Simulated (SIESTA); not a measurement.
# TiPt in SIESTA: the effect of strain zz

TiPt:

```
Pt Ti
1.0
     3.19200    0.00000    0.00000
     0.00000    3.19200    0.00000
     0.00000    0.00000    3.06432
Pt Ti
1 1
Direct
  0.00000 0.00000 0.00000
  0.50000 0.50000 0.50000
```

The cell isn't the ideal one: cell strained along z.

Alike in all runs:

| Quantity | Value |
| --- | --- |
| Program | SIESTA 5.4.2 |
| Task | single point |
| Functional | PBE |
| Potentials or basis | PseudoDojo 0.4 standard (PBE files) |
| Basis | DZP (energy shift 0.003 Ry; two zetas on semicore shells) |
| Grid cutoff | 800 Ry |
| Energy shift | 0.003 Ry |
| k mesh | 8 × 8 × 8 |
| Occupations | fermi-dirac, width 0.05 eV |
| Spin | no spin polarisation |

```csv
strain zz,pressure (GPa)
-0.04,6.1
-0.02,1.9
-0.01,0.0
0,-1.7
0.01,?
0.02,-5.1
0.04,-8.1
```

Question: What does the run with strain zz 0.01 give?

Answer: Pressure -3.5 GPa.

Worked out: A parabola through the other rows of the pressure, of slope -167 GPa per unit of strain zz there, gives -3.5 GPa, against the run's -3.5.

Caveats: short orbitals over semicore shells can move pressures by several GPa; the basis of atomic orbitals isn't converged, which shifts pressures, moduli and gaps.

Cost: 7 timed runs behind this (PBE single point; inputs of 2 atoms) took 70 to 94 s of wall time each (median 76 s), on one thread of Intel Xeon 6975P-C (Granite Rapids). Launch command of the longest: `siesta < TiPt.fdf > TiPt.out 2>&1`. The hosts were shared, so the times are rough.
